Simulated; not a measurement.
Ac: strain and displacement

```
Ac
1.0
     0.00000    2.65550    2.65550
     2.65550    0.00000    2.65550
     2.65550    2.65550    0.00000
Ac
1
Direct
  0.00000 0.00000 0.00000
```

The geometry is COD entry 9008458, unchecked; take it as a test cell.

No spin–orbit coupling, which matters for the heavy atoms here.

Method: DFT, PBE, all-electron PAW with datasets made for the crystal, scalar-relativistic.

The runs use a Γ-centred 11×11×11 k mesh, Fermi–Dirac smearing of 0.05 eV, cutoff 320 eV (chosen by the program for this cell), no spin polarisation.

The unchanged cell is at 6.42 GPa, so energy changes include a term −P ΔV where the volume moves.

In a metal, stresses and small energies carry noise from the k mesh.

x, y and z are the Cartesian axes of the cell as listed; fractional coordinates follow a strain, and an engineering shear is twice the off-diagonal strain component.

(1) With this change (x and y strained by +3 %, z held), what becomes of the energy and stress?

(2) With this change (x and y strained by -1.5 %, z held), what becomes of the energy and stress?

Answers

(1) Energy change -72 meV/atom; stress change (xx, yy, zz, yz, xz, xy) -2.61, -2.61, -1.97, 0.00, 0.00, 0.00 GPa, compression positive.

(2) Energy change +50 meV/atom; stress change (xx, yy, zz, yz, xz, xy) 1.45, 1.45, 1.18, 0.00, 0.00, 0.00 GPa, compression positive.

Time and hardware: 3 timed runs behind this needed 8.2 to 8.5 s of wall time each, on one thread of AMD EPYC 9R14 (Zen 4) or Intel Xeon Platinum 8488C (Sapphire Rapids). Launch command: `dft run input.yaml --threads 1 --pin off --max-ram 2048MiB --backend cpu --events-out ev --progress --plain --runs-dir out`. The hosts were shared with other jobs. The program was a development build.
